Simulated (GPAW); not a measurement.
The system is TlI.

```
CELL_PARAMETERS angstrom
4.19800 0.00000 0.00000
0.00000 4.19800 0.00000
0.00000 0.00000 4.19800
ATOMIC_POSITIONS crystal
Tl 0.00000 0.00000 0.00000
I 0.50000 0.50000 0.50000
```

Base run:

| Property | Result |
| --- | --- |
| Program | GPAW 26.7.0 |
| Functional | PBEsol |
| Potentials or basis | PAW data sets generated in the run's folder for this functional |
| Cutoff | 600 eV |
| Basis | pw |
| k mesh | 6 × 6 × 6 |
| Occupations | fermi-dirac, width 0.05 eV |
| Spin | no spin polarisation |

Its results: band gap on the k mesh 1.49 eV, indirect (least direct gap 1.82 eV); pressure -0.9 GPa.

Problem. The run is repeated on the same cell with these changes: spin from no spin polarisation to spin-orbit coupling, no magnetisation. What comes out?

Solution. Band gap on the k mesh 0.44 eV, indirect (least direct gap 1.35 eV); pressure -0.9 GPa.

Spin-orbit coupling splits the band edges, which narrows the gap.

Caveats: spin-orbit coupling is left out, which as a rule narrows the gap of such compounds by several tenths of an eV (some runs); spin-orbit coupling was added after a scalar SCF, so levels and gaps hold it while energy, forces, pressure and moments don't (some runs); this program's spin-orbit splittings come out too wide for heavy elements (some runs).

Time and hardware: two timed runs behind this (PBEsol band structure; inputs of 2 atoms) took 59 s of wall time each, on one thread of Arm Neoverse V1. The hosts were shared with other jobs, which can slow a run.
